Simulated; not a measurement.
## CsH at 42 GPa: from Born charge to LO–TO splitting and polaron coupling

Theory: DFT PBEsol, scalar-relativistic, plane waves, PAW. Cutoff 420 eV, 8×8×8 k-points (Γ-centred), fixed occupations. No spin polarisation. Phonons by linear response, acoustic sum rule imposed.

The cell, relaxed at 42 GPa:
```cif
data_structure
_symmetry_space_group_name_H-M 'P 1'
_symmetry_Int_Tables_number 1
_cell_length_a 3.0258
_cell_length_b 3.0258
_cell_length_c 3.0258
_cell_angle_alpha 90.000
_cell_angle_beta 90.000
_cell_angle_gamma 90.000
_cell_volume 27.70
loop_
_atom_site_label
_atom_site_type_symbol
_atom_site_fract_x
_atom_site_fract_y
_atom_site_fract_z
_atom_site_occupancy
Cs1 Cs 0.00000 0.00000 0.00000 1
H1 H 0.50000 0.50000 0.50000 1
```

Spin–orbit coupling is left out, which matters for heavy elements. Other phases may be more stable at this pressure. The run warned that the force constants aren't converged on this k mesh, so the frequencies and all that is formed from them are rough. The bands were filled as in an insulator; under compression the gap may have closed between mesh points.

Linear response gives ν_TO = 950.0 cm⁻¹, Born charges ±1.227 e (positive on Cs) and ε∞ = 6.649. The primitive cell holds 27.702 Å³, and the masses are 132.905 and 1.008 amu.

Task: Find ν_LO and the static dielectric constant.

Result: The long-wave field adds a restoring force: ω_LO² − ω_TO² = Z*²e²/(ε_vac ε∞ μV). In these units ν_LO² − ν_TO² = 4.92064×10⁷ Z*²/(μ V ε∞) cm⁻², with μ = m₁m₂/(m₁ + m₂) = 1.000 amu: 401987 cm⁻². So ν_LO = √(950.0² + 401987) = 1142.1 cm⁻¹, and the run gives 1142.1. Lyddane–Sachs–Teller then gives ε0 = ε∞ (ν_LO/ν_TO)² = 9.61, against 9.61 in the run (it forms both from the same three quantities, so the match checks the arithmetic only). Between ν_TO and ν_LO the dielectric function is negative and an undamped crystal reflects fully: a reststrahlen band from 8.8 to 10.5 μm.

Task: What do the Clausius–Mossotti polarisability and the Szigeti charge come to?

Result: With the Lorentz local field, α = (3V/4π)(ε∞ − 1)/(ε∞ + 2) = 4.32 Å³ for the pair, and e_S = 3Z*/(ε∞ + 2) = 0.43 e. The Born charge includes the electrons' response to the dipole's own local field, and e_S takes that enhancement out. The Lorentz field assumes point-like polarisable ions, a poor picture once ε∞ is this large, since the electron clouds then overlap or are shared, so both numbers are formal here.

Task: How strongly does a slow electron couple to the LO mode?

Result: For one isotropic parabolic band, Fröhlich's constant is α_F = (1/ε∞ − 1/ε0) √(m* Ry/ħω_LO), with Ry = 13.606 eV, ħω_LO = 141.6 meV and m* in free-electron masses: α_F = 0.0463 × 9.80 × √m* = 0.45 √m*. The band mass isn't part of this run; for m* = 0.1, 0.3 and 1 it gives 0.14, 0.25, 0.45. In weak coupling the polaron lies α_F ħω_LO below the band edge (35 meV at m* = 0.3) with a mass m*(1 + α_F/6); past α_F of about 5 or 6 that expansion fails. A semilocal functional's ε∞ tends to be too large, which taken alone lowers α_F.

This CsCl-type form isn't the usual stable structure of the compound at low pressure.

The PBEsol phonon run behind this took 16 s (wall time) on one thread (processor not recorded). The program was a development build.
